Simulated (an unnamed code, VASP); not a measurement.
Two plane-wave programs on CaF2

```
Ca F
1.0
     3.77441    0.00000    0.00000
     0.00000    3.77441    0.00000
     0.00000    0.00000    3.04291
Ca F
1 2
Cartesian
  0.0000 0.0000 1.5215
  1.8872 0.0000 0.0000
  0.0000 1.8872 0.0000
```

Change from the starting cell: volume scaled by 1.02.

Alike in both runs: task single point; functional PBE; k mesh 7 × 7 × 9; occupations fermi-dirac, width 0.05 eV; no spin polarisation.

```csv
,VASP,unnamed code
version,VASP 6.6.1,unnamed code
potentials or method,"VASP PAW PBE potentials, release 64 (Ca_sv, F)",unnamed-code PAW
plane-wave cutoff (eV),520,420
valence electrons in the cell,24,24
```

The unnamed code gave:

* gap on the k mesh at the Fermi level (eV): 5.21
* least direct gap on the mesh (eV): 5.73
* pressure (GPa): -1.6
* largest component of the traceless stress (GPa): 0.18

Task: What did VASP give for the same quantities?

Result: gap on the k mesh at the Fermi level (eV): 5.20; least direct gap on the mesh (eV): 5.72; pressure (GPa): -1.5; largest component of the traceless stress (GPa): 0.07.

With one functional, cell and mesh, what is left measures potentials, basis and numerics.

Caveats: an odd mesh through Γ misses points on the zone boundary, where band edges often lie (VASP); odd divisions of the mesh miss points on the zone boundary, where band edges often lie, so the gap on the mesh can be too wide (unnamed code); the pressure holds a Pulay correction of +0.5 GPa for the finite cutoff (unnamed code).

Time and hardware:

- unnamed code: 0.84 s of wall time on 2 threads of an Intel Xeon 6975P-C (Granite Rapids), started by `dft run input.yaml --threads 2 --pin off --max-ram 5120MiB --backend cpu --events-out ev --progress --plain --runs-dir out`.

Each time is that of a single run on a shared host, so it is rough. A time includes anything else that the run computed. The unnamed code was a development build.
